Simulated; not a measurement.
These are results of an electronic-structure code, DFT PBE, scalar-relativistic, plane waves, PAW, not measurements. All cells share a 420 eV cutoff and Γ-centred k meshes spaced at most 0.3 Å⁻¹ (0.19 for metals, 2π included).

All energies are static (0 K, no zero-point motion). The comparison covers the computed candidates alone. For metals, differences of a few meV/atom aren't resolved. Spin–orbit coupling is left out. No run is spin-polarised.

4 distinct structures were compared, and only named types are asked about.

(1) Which is lower for HfSn₂, the MoSi2 (C11b) or the cadmium chloride structure, and by how much?

Answers

(1) The MoSi2 (C11b) structure, by 181 meV/atom. It takes 23.1 Å³/atom against 25.9.

Time and hardware: 6 of the runs behind this (PBE cell relaxation) took 8.3 s to 13 min of wall time each (median 1.9 min), on 1 to 8 threads of various Arm Neoverse and Intel Xeon processors. Shared hosts; development build.
